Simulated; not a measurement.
## Co$_{2}$NiS$_{4}$ at several levels of theory

One geometry, relaxed with PBE, and single points on it; plane waves with PAW potentials, scalar-relativistic unless the row names spin-orbit coupling. Collinear spin, which adds to the cost, in r2SCAN (no moment survived); no spin polarisation in PBE, LDA. Meshes are on the primitive cell of 14 atoms. Gaps are the least over mesh and band path; pressure is positive in compression. Smearing is Gaussian, 0.10 eV.

Space group Fd-3m:1 (No. 227). a = 9.342 Å, b = 9.342 Å, c = 9.342 Å, α = 90.00°, β = 90.00°, γ = 90.00°
| atom | site | symmetry | x | y | z |
| --- | --- | --- | --- | --- | --- |
| Co | 16d | .-3m | 0.3750 | 0.6250 | 0.3750 |
| Ni | 8a | -43m | 0.2500 | 0.2500 | 0.2500 |
| S | 32e | .3m | 0.1157 | 0.3843 | 0.1157 |

| level | cutoff (eV) | k mesh | gap (eV) | pressure (GPa) | rough cost with bands (core-min) |
| --- | --- | --- | --- | --- | --- |
| PBE | 420 | 8×8×8 | 0 | 0.0 | 4 |

Q: What do r2SCAN, LDA give on the same cell?

A:
```json
{"level": "r2SCAN", "cutoff (eV)": "500", "k mesh": "8×8×8", "gap (eV)": "0", "pressure (GPa)": "-1.7", "rough cost with bands (core-min)": "17"}
{"level": "LDA", "cutoff (eV)": "420", "k mesh": "8×8×8", "gap (eV)": "0", "pressure (GPa)": "-10.3", "rough cost with bands (core-min)": "4"}
```

Moments started parallel, and an antiferromagnetic order may lie lower.

Hardware for the timed runs behind this: 4 threads of Arm Neoverse V2. The hosts were shared with other jobs. The program was a development build.
